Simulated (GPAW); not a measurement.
# BP (F-43m) in GPAW: a series of runs

Aim: see how the results for BP move with the level of theory and the settings. Levels: LDA, PBEsol. Tasks: relaxation of cell and atoms.

Program: GPAW 26.7.0. These are calculated values, not measurements. Logs are shortened: lines on timing, memory, paths and dates and some standing lists are left out, and cuts for length are marked. The log counts tension as positive stress, the text compression.

## Step 1: The structure

It takes space group F-43m (No. 216, cubic). Conventional cell: a = 4.538 Å, b = 4.538 Å, c = 4.538 Å, α = 90.00°, β = 90.00°, γ = 90.00°. P (site symmetry -43m) is surrounded by 4 B at 1.97 Å. Around B (site symmetry -43m) lie 4 P at 1.97 Å.

## Step 2: Relaxation of cell and atoms, LDA, target pressure 10 GPa, at which the enthalpy is minimised

Input file run.py:

```python
from ase import Atoms
from ase.filters import FrechetCellFilter
from ase.io import write
from ase.optimize import BFGS
from ase.units import GPa
from gpaw import GPAW, PW

atoms = Atoms(['P', 'B'],
              cell=[[0.0, 2.269, 2.269],
                    [2.269, 0.0, 2.269],
                    [2.269, 2.269, 0.0]],
              scaled_positions=[[0.75, 0.75, 0.75],
                                [0.0, 0.0, 0.0]],
              pbc=True)

calc = GPAW(mode=PW(800),
            xc='LDA',
            kpts={'size': (10, 10, 10), 'gamma': True},
            occupations={'name': 'fermi-dirac', 'width': 0.05},
            nbands=11,
            convergence={'density': 1e-05, 'forces': 0.0001},
            maxiter=150,
            txt='gpaw.txt')
atoms.calc = calc
opt = BFGS(FrechetCellFilter(atoms, scalar_pressure=10 * GPa), trajectory='relax.traj', logfile='-')
done = opt.run(fmax=0.05, steps=100)
calc.write('gs.gpw')
write('result.traj', atoms)
print('Converged:', done)
print('Cell:', atoms.cell.cellpar().round(4))
print('Volume:', round(atoms.get_volume(), 4))
print(atoms.get_scaled_positions().round(5))
```

Potentials or basis: the program's PAW data sets (release 1.2.1) made for this functional, pw.

Launch:

```
$ OMP_NUM_THREADS=1 python run.py
```

gpaw.txt:

```text
__  _  _
 | _ |_)|_||  |
 |__||  | ||/\| - 26.7.0

Input parameters:
  mode=PW(ecut=800.0),
  convergence={'density': 1e-05, 'forces': 0.0001},
  kpts=MonkhorstPack(size=(10, 10, 10), gamma=True),
  maxiter=150,
  nbands=11,
  occupations=Occupations(name='fermi-dirac', width=0.05),
  xc=XC(name='LDA')

Diagonalizing LCAO Hamiltonian
Converting LCAO to pw mode

                  P

       B

Atoms  # Å, Bohr magnetons
|   | symbol |        x |        y |        z |    initial magnetic moments |
|---|--------|----------|----------|----------|-----------------------------|
| 0 |      P | 3.403500 | 3.403500 | 3.403500 | ( 0.0000,  0.0000,  0.0000) |
| 1 |      B | 0.000000 | 0.000000 | 0.000000 | ( 0.0000,  0.0000,  0.0000) |

Unit cell  # Å
| periodic |        x |        y |        z |  lengths |    angles |
|----------|----------|----------|----------|----------|-----------|
|      yes | 0.000000 | 2.269000 | 2.269000 | 3.208851 | 60.000000 |
|      yes | 2.269000 | 0.000000 | 2.269000 | 3.208851 | 60.000000 |
|      yes | 2.269000 | 2.269000 | 0.000000 | 3.208851 | 60.000000 |

Number of symmetries: 24
Symmetry operations  # r_c * U_cc + t_c -> r_c
|    | kind |            matrix            |
|----|------|------------------------------|
|  0 |  E   |  1, 0, 0,  0, 1, 0,  0, 0, 1 |
|  1 |  σ   |  1, 0, 0,  0, 0, 1,  0, 1, 0 |
|  2 |  σ   |  1, 0,-1,  0, 1,-1,  0, 0,-1 |
|  3 |  C3  |  1, 0,-1,  0, 0,-1,  0, 1,-1 |
|  4 |  C3  |  1,-1, 0,  0,-1, 1,  0,-1, 0 |
|  5 |  σ   |  1,-1, 0,  0,-1, 0,  0,-1, 1 |
|  6 |  σ   |  0, 1, 0,  1, 0, 0,  0, 0, 1 |
|  7 |  C3  |  0, 1, 0,  0, 0, 1,  1, 0, 0 |
|  8 |  C2  |  0, 1,-1,  1, 0,-1,  0, 0,-1 |
[... 148 lines left out ...]
SCF iterations
|iter     | |      energy | eigst |  dens |force |
|---------|-|-------------|-------|-------|------|
|iter:   1| |  -15.095791 | +0.14 |       |      |
|iter:   2| |  -14.966418 | -2.08 | -0.69 |      |
|iter:   3| |  -14.375583 | -1.49 | -0.73 |      |
|iter:   4| |  -14.365818 | -3.02 | -1.45 |      |
|iter:   5| |  -14.365516 | -4.12 | -1.97 |      |
|iter:   6| |  -14.365519c| -5.26 | -2.58 |      |
|iter:   7| |  -14.365519c| -7.00 | -3.78 |      |
|iter:   8| |  -14.365519c| -7.51c| -4.36 |      |
|iter:   9| |  -14.365519c| -8.58c| -5.52c|      |
|iter:  10| |  -14.365519c| -9.37c| -6.24c|-15.73c|

Converged in 10 steps
Energy contributions relative to reference atoms: (reference = -9935.220091)

Energy contributions:
  Kinetic:          13.539853
  Coulomb:         -11.772445
  Zero:             -0.021358
  External:          0.000000
  Xc:              -16.111569
  Entropy:          -0.000000
  Spinorbit:         0.000000
  ----------------------------
  Free energy:     -14.365519
  Extrapolated:    -14.365519
[... 19 lines left out ...]
Gap: 1.187 eV
Transition (v -> c):
  (s=0, k=0, n=3, [0.00, 0.00, 0.00]) -> (s=0, k=24, n=4, [0.40, 0.40, 0.00])
Direct/indirect transitions are different
Direct gap: 3.379 eV
Transition at: (s=0, k=0, n=3, [0.00, 0.00, 0.00])

Stress tensor  # eV/Ang^3
|         x |        y |         z |
|-----------|----------|-----------|
|  0.031332 | 0.000000 | -0.000000 |
|  0.000000 | 0.031332 |  0.000000 |
| -0.000000 | 0.000000 |  0.031332 |

Forces  # eV/Ang
|       x |       y |        z |
|---------|---------|----------|
| 0.00000 | 0.00000 |  0.00000 |  # P    0
| 0.00000 | 0.00000 | -0.00000 |  # B    1

Interpolating wave functions to new cell

                  P

       B

Atoms  # Å, Bohr magnetons
|   | symbol |        x |        y |         z |    initial magnetic moments |
|---|--------|----------|----------|-----------|-----------------------------|
| 0 |      P | 3.376981 | 3.376981 |  3.376981 | ( 0.0000,  0.0000,  0.0000) |
| 1 |      B | 0.000000 | 0.000000 | -0.000000 | ( 0.0000,  0.0000,  0.0000) |

Unit cell  # Å
| periodic |         x |         y |        z |  lengths |    angles |
|----------|-----------|-----------|----------|----------|-----------|
|      yes | -0.000000 |  2.251320 | 2.251320 | 3.183848 | 60.000000 |
|      yes |  2.251320 | -0.000000 | 2.251320 | 3.183848 | 60.000000 |
|      yes |  2.251320 |  2.251320 | 0.000000 | 3.183848 | 60.000000 |

Number of symmetries: 24
Symmetry operations  # r_c * U_cc + t_c -> r_c
|    | kind |            matrix            |
|----|------|------------------------------|
|  0 |  E   |  1, 0, 0,  0, 1, 0,  0, 0, 1 |
|  1 |  σ   |  1, 0, 0,  0, 0, 1,  0, 1, 0 |
[... 202 lines left out ...]
Transition (v -> c):
  (s=0, k=0, n=3, [0.00, 0.00, 0.00]) -> (s=0, k=24, n=4, [0.40, 0.40, 0.00])
Direct/indirect transitions are different
Direct gap: 3.416 eV
Transition at: (s=0, k=0, n=3, [0.00, 0.00, 0.00])

Stress tensor  # eV/Ang^3
|        x |        y |        z |
|----------|----------|----------|
| 0.007240 | 0.000000 | 0.000000 |
| 0.000000 | 0.007240 | 0.000000 |
| 0.000000 | 0.000000 | 0.007240 |

Forces  # eV/Ang
|        x |       y |        z |
|----------|---------|----------|
| -0.00000 | 0.00000 | -0.00000 |  # P    0
| -0.00000 | 0.00000 | -0.00000 |  # B    1

Interpolating wave functions to new cell

                 P

       B

Atoms  # Å, Bohr magnetons
|   | symbol |        x |        y |         z |    initial magnetic moments |
|---|--------|----------|----------|-----------|-----------------------------|
| 0 |      P | 3.307787 | 3.307787 |  3.307787 | ( 0.0000,  0.0000,  0.0000) |
| 1 |      B | 0.000000 | 0.000000 | -0.000000 | ( 0.0000,  0.0000,  0.0000) |

Unit cell  # Å
| periodic |        x |         y |         z |  lengths |    angles |
|----------|----------|-----------|-----------|----------|-----------|
|      yes | 0.000000 |  2.205191 |  2.205191 | 3.118611 | 60.000000 |
|      yes | 2.205191 | -0.000000 |  2.205191 | 3.118611 | 60.000000 |
|      yes | 2.205191 |  2.205191 | -0.000000 | 3.118611 | 60.000000 |

Number of symmetries: 24
Symmetry operations  # r_c * U_cc + t_c -> r_c
|    | kind |            matrix            |
|----|------|------------------------------|
|  0 |  E   |  1, 0, 0,  0, 1, 0,  0, 0, 1 |
|  1 |  σ   |  1, 0, 0,  0, 0, 1,  0, 1, 0 |
|  2 |  σ   |  1, 0,-1,  0, 1,-1,  0, 0,-1 |
|  3 |  C3  |  1, 0,-1,  0, 0,-1,  0, 1,-1 |
|  4 |  C3  |  1,-1, 0,  0,-1, 1,  0,-1, 0 |
|  5 |  σ   |  1,-1, 0,  0,-1, 0,  0,-1, 1 |
|  6 |  σ   |  0, 1, 0,  1, 0, 0,  0, 0, 1 |
|  7 |  C3  |  0, 1, 0,  0, 0, 1,  1, 0, 0 |
|  8 |  C2  |  0, 1,-1,  1, 0,-1,  0, 0,-1 |
[... 148 lines left out ...]
SCF iterations
|iter     | |      energy | eigst |  dens |force |
|---------|-|-------------|-------|-------|------|
|iter:   1| |  -14.371445 | -0.93 |       |      |
|iter:   2| |  -14.366273 | -3.77 | -1.47 |      |
|iter:   3| |  -14.336457 | -2.78 | -1.51 |      |
|iter:   4| |  -14.335282 | -4.11 | -2.23 |      |
|iter:   5| |  -14.335216c| -5.22 | -2.81 |      |
|iter:   6| |  -14.335212c| -5.65 | -3.20 |      |
|iter:   7| |  -14.335212c| -8.33c| -4.43 |      |
|iter:   8| |  -14.335212c| -8.43c| -4.87 |      |
|iter:   9| |  -14.335212c| -9.61c| -6.14c|      |
|iter:  10| |  -14.335212c|-10.65c| -6.72c|-16.24c|

Converged in 10 steps
Energy contributions relative to reference atoms: (reference = -9935.220091)

Energy contributions:
  Kinetic:          21.288742
  Coulomb:         -17.624689
  Zero:             -0.028554
  External:          0.000000
  Xc:              -17.970712
  Entropy:          -0.000000
  Spinorbit:         0.000000
  ----------------------------
  Free energy:     -14.335212
  Extrapolated:    -14.335212
[... 19 lines left out ...]
Gap: 1.086 eV
Transition (v -> c):
  (s=0, k=0, n=3, [0.00, 0.00, 0.00]) -> (s=0, k=24, n=4, [0.40, 0.40, 0.00])
Direct/indirect transitions are different
Direct gap: 3.527 eV
Transition at: (s=0, k=0, n=3, [0.00, 0.00, 0.00])

Stress tensor  # eV/Ang^3
|         x |         y |         z |
|-----------|-----------|-----------|
| -0.067768 |  0.000000 | -0.000000 |
|  0.000000 | -0.067768 | -0.000000 |
| -0.000000 | -0.000000 | -0.067768 |

Forces  # eV/Ang
|        x |       y |        z |
|----------|---------|----------|
| -0.00000 | 0.00000 | -0.00000 |  # P    0
|  0.00000 | 0.00000 |  0.00000 |  # B    1

Interpolating wave functions to new cell

                 P

       B

Atoms  # Å, Bohr magnetons
|   | symbol |        x |        y |         z |    initial magnetic moments |
|---|--------|----------|----------|-----------|-----------------------------|
| 0 |      P | 3.312402 | 3.312402 |  3.312402 | ( 0.0000,  0.0000,  0.0000) |
| 1 |      B | 0.000000 | 0.000000 | -0.000000 | ( 0.0000,  0.0000,  0.0000) |

Unit cell  # Å
| periodic |        x |         y |        z |  lengths |    angles |
|----------|----------|-----------|----------|----------|-----------|
|      yes | 0.000000 |  2.208268 | 2.208268 | 3.122963 | 60.000000 |
|      yes | 2.208268 | -0.000000 | 2.208268 | 3.122963 | 60.000000 |
|      yes | 2.208268 |  2.208268 | 0.000000 | 3.122963 | 60.000000 |

Number of symmetries: 24
Symmetry operations  # r_c * U_cc + t_c -> r_c
|    | kind |            matrix            |
|----|------|------------------------------|
|  0 |  E   |  1, 0, 0,  0, 1, 0,  0, 0, 1 |
|  1 |  σ   |  1, 0, 0,  0, 0, 1,  0, 1, 0 |
|  2 |  σ   |  1, 0,-1,  0, 1,-1,  0, 0,-1 |
|  3 |  C3  |  1, 0,-1,  0, 0,-1,  0, 1,-1 |
|  4 |  C3  |  1,-1, 0,  0,-1, 1,  0,-1, 0 |
|  5 |  σ   |  1,-1, 0,  0,-1, 0,  0,-1, 1 |
|  6 |  σ   |  0, 1, 0,  1, 0, 0,  0, 0, 1 |
|  7 |  C3  |  0, 1, 0,  0, 0, 1,  1, 0, 0 |
|  8 |  C2  |  0, 1,-1,  1, 0,-1,  0, 0,-1 |
[... 148 lines left out ...]
SCF iterations
|iter     | |      energy | eigst |  dens |force |
|---------|-|-------------|-------|-------|------|
|iter:   1| |  -14.341274 | -3.21 |       |      |
|iter:   2| |  -14.341251 | -6.12 | -2.65 |      |
|iter:   3| |  -14.341118c| -5.13 | -2.68 |      |
|iter:   4| |  -14.341113c| -6.46 | -3.41 |      |
|iter:   5| |  -14.341113c| -7.56c| -3.99 |      |
|iter:   6| |  -14.341113c| -7.47c| -4.38 |      |
|iter:   7| |  -14.341113c| -7.97c| -5.59c|      |
|iter:   8| |  -14.341113c| -9.06c| -5.96c|-16.21c|

Converged in 8 steps
Energy contributions relative to reference atoms: (reference = -9935.220091)

Energy contributions:
  Kinetic:          20.887601
  Coulomb:         -17.323431
  Zero:             -0.028187
  External:          0.000000
  Xc:              -17.877096
  Entropy:          -0.000000
  Spinorbit:         0.000000
  ----------------------------
  Free energy:     -14.341113
  Extrapolated:    -14.341113
[... 19 lines left out ...]
Gap: 1.091 eV
Transition (v -> c):
  (s=0, k=0, n=3, [0.00, 0.00, 0.00]) -> (s=0, k=24, n=4, [0.40, 0.40, 0.00])
Direct/indirect transitions are different
Direct gap: 3.519 eV
Transition at: (s=0, k=0, n=3, [0.00, 0.00, 0.00])

Stress tensor  # eV/Ang^3
|         x |         y |         z |
|-----------|-----------|-----------|
| -0.062167 | -0.000000 | -0.000000 |
| -0.000000 | -0.062167 |  0.000000 |
| -0.000000 |  0.000000 | -0.062167 |

Forces  # eV/Ang
|       x |       y |        z |
|---------|---------|----------|
| 0.00000 | 0.00000 | -0.00000 |  # P    0
| 0.00000 | 0.00000 |  0.00000 |  # B    1

# Writing to gs.gpw (mode='')
```

Wall time 46 s (1 thread of Arm Neoverse V1, shared host); peak memory 0.2 GiB.

What came out:

| Property | Result |
| --- | --- |
| Free energy | -14.3411 eV |
| Relaxed volume | 10.77 Å³/atom |
| Relaxed cell | a = 3.123 Å, b = 3.123 Å, c = 3.123 Å, α = 60.00°, β = 60.00°, γ = 60.00° |
| Space group after relaxing (to 0.05 Å) | F-43m (No. 216) |
| Energy change on relaxing (the enthalpy is what falls) | +12.2 meV/atom |
| Ionic steps | 4 |
| Pressure after relaxing | 10.0 GPa |
| Band gap on the k mesh | 1.09 eV, indirect (least direct gap 3.52 eV) |

The path:
```
step  energy change (eV)  largest force (eV/Å)  pressure (GPa)  volume (Å³)
   1              0.0000                0.0000           -5.02        23.36
   2             -0.0101                0.0000           -1.16        22.82
   3              0.0303                0.0000           10.86        21.45
   4              0.0244                0.0000            9.96        21.54
```

Final structure:
```xyz
2
Lattice="0.0000 2.2083 2.2083 2.2083 0.0000 2.2083 2.2083 2.2083 0.0000" Properties=species:S:1:pos:R:3 pbc="T T T"
P     3.3124    3.3124    3.3124
B     0.0000    0.0000    0.0000
```

Caveat: the real-space grid changes only in steps as the cell moves. Zero-point motion and thermal expansion aren't in these numbers.

## Step 3: Relaxation of cell and atoms, PBEsol

Changes to run.py since step 2:

```diff
@@ -3,5 +3,6 @@
 from ase.io import write
-from ase.optimize import BFGS
-from ase.units import GPa
-from gpaw import GPAW, PW
+from ase.optimize import FIRE
+from gpaw import GPAW, PW, setup_paths
+
+setup_paths.insert(0, '.')
 
@@ -16,3 +17,3 @@
 calc = GPAW(mode=PW(800),
-            xc='LDA',
+            xc='PBEsol',
             kpts={'size': (10, 10, 10), 'gamma': True},
@@ -24,4 +25,4 @@
 atoms.calc = calc
-opt = BFGS(FrechetCellFilter(atoms, scalar_pressure=10 * GPa), trajectory='relax.traj', logfile='-')
-done = opt.run(fmax=0.05, steps=100)
+opt = FIRE(FrechetCellFilter(atoms), trajectory='relax.traj', logfile='-')
+done = opt.run(fmax=0.02, steps=60)
 calc.write('gs.gpw')
```

Potentials or basis: PAW data sets generated in the run's folder for this functional, pw.

Launch:

```
$ gpaw-setup -f PBEsol B P
$ OMP_NUM_THREADS=1 python run.py
```

gpaw.txt:

```text
__  _  _
 | _ |_)|_||  |
 |__||  | ||/\| - 26.7.0

Input parameters:
  mode=PW(ecut=800.0),
  convergence={'density': 1e-05, 'forces': 0.0001},
  kpts=MonkhorstPack(size=(10, 10, 10), gamma=True),
  maxiter=150,
  nbands=11,
  occupations=Occupations(name='fermi-dirac', width=0.05),
  xc=XC(name='PBEsol')

Diagonalizing LCAO Hamiltonian
Converting LCAO to pw mode

                  P

       B

Atoms  # Å, Bohr magnetons
|   | symbol |        x |        y |        z |    initial magnetic moments |
|---|--------|----------|----------|----------|-----------------------------|
| 0 |      P | 3.403500 | 3.403500 | 3.403500 | ( 0.0000,  0.0000,  0.0000) |
| 1 |      B | 0.000000 | 0.000000 | 0.000000 | ( 0.0000,  0.0000,  0.0000) |

Unit cell  # Å
[... 730 lines left out ...]
Atoms  # Å, Bohr magnetons
|   | symbol |         x |         y |         z |    initial magnetic moments |
|---|--------|-----------|-----------|-----------|-----------------------------|
| 0 |      P |  3.392471 |  3.392471 |  3.392471 | ( 0.0000,  0.0000,  0.0000) |
| 1 |      B | -0.000000 | -0.000000 | -0.000000 | ( 0.0000,  0.0000,  0.0000) |

Unit cell  # Å
| periodic |        x |         y |         z |  lengths |    angles |
|----------|----------|-----------|-----------|----------|-----------|
|      yes | 0.000000 |  2.261647 |  2.261647 | 3.198453 | 60.000000 |
|      yes | 2.261647 | -0.000000 |  2.261647 | 3.198453 | 60.000000 |
|      yes | 2.261647 |  2.261647 | -0.000000 | 3.198453 | 60.000000 |

Number of symmetries: 24
Symmetry operations  # r_c * U_cc + t_c -> r_c
|    | kind |            matrix            |
|----|------|------------------------------|
|  0 |  E   |  1, 0, 0,  0, 1, 0,  0, 0, 1 |
|  1 |  σ   |  1, 0, 0,  0, 0, 1,  0, 1, 0 |
|  2 |  σ   |  1, 0,-1,  0, 1,-1,  0, 0,-1 |
|  3 |  C3  |  1, 0,-1,  0, 0,-1,  0, 1,-1 |
|  4 |  C3  |  1,-1, 0,  0,-1, 1,  0,-1, 0 |
|  5 |  σ   |  1,-1, 0,  0,-1, 0,  0,-1, 1 |
|  6 |  σ   |  0, 1, 0,  1, 0, 0,  0, 0, 1 |
|  7 |  C3  |  0, 1, 0,  0, 0, 1,  1, 0, 0 |
|  8 |  C2  |  0, 1,-1,  1, 0,-1,  0, 0,-1 |
[... 200 lines left out ...]
Stress tensor  # eV/Ang^3
|        x |        y |        z |
|----------|----------|----------|
| 0.000720 | 0.000000 | 0.000000 |
| 0.000000 | 0.000720 | 0.000000 |
| 0.000000 | 0.000000 | 0.000720 |

Forces  # eV/Ang
|        x |       y |        z |
|----------|---------|----------|
| -0.00000 | 0.00000 | -0.00000 |  # P    0
|  0.00000 | 0.00000 | -0.00000 |  # B    1

# Writing to gs.gpw (mode='')
```

stdout:

```text
Step          Energy          fmax
FIRE:    0      -13.703554        0.126621
FIRE:    1      -13.703963        0.103718
FIRE:    2      -13.704455        0.061837
FIRE:    3      -13.704671        0.008324
Converged: True
Cell: [ 3.1985  3.1985  3.1985 60.     60.     60.    ]
Volume: 23.1369
[[0.75 0.75 0.75]
 [0.   0.   0.  ]]
```

Run time: 45 s. Hardware: 1 thread of Arm Neoverse V1, shared host; peak memory 0.2 GiB.

Results:

| Item | Value |
| --- | --- |
| Free energy | -13.7047 eV |
| Relaxed volume | 11.57 Å³/atom |
| Relaxed cell | a = 3.198 Å, b = 3.198 Å, c = 3.198 Å, α = 60.00°, β = 60.00°, γ = 60.00° |
| Space group after relaxing (to 0.05 Å) | F-43m (No. 216) |
| Energy gained by relaxing | 0.6 meV/atom |
| Ionic steps | 4 |
| Pressure after relaxing | -0.1 GPa |
| Band gap on the k mesh | 1.12 eV, indirect (least direct gap 3.38 eV) |

The path:
```csv
step,energy change (eV),largest force (eV/Å),pressure (GPa),volume (Å³)
1,0.0000,0.0000,-1.74,23.36
2,-0.0004,0.0000,-1.43,23.32
3,-0.0009,0.0000,-0.85,23.24
4,-0.0011,0.0000,-0.12,23.14
```

Final structure:
```cif
data_structure
_symmetry_space_group_name_H-M 'P 1'
_symmetry_Int_Tables_number 1
_cell_length_a 3.1985
_cell_length_b 3.1985
_cell_length_c 3.1985
_cell_angle_alpha 60.000
_cell_angle_beta 60.000
_cell_angle_gamma 60.000
_cell_volume 23.14
loop_
_atom_site_label
_atom_site_type_symbol
_atom_site_fract_x
_atom_site_fract_y
_atom_site_fract_z
_atom_site_occupancy
P1 P 0.75000 0.75000 0.75000 1
B1 B 0.00000 0.00000 0.00000 1
```

Caveat: the real-space grid changes only in steps as the cell moves. A k mesh can miss the band edges.
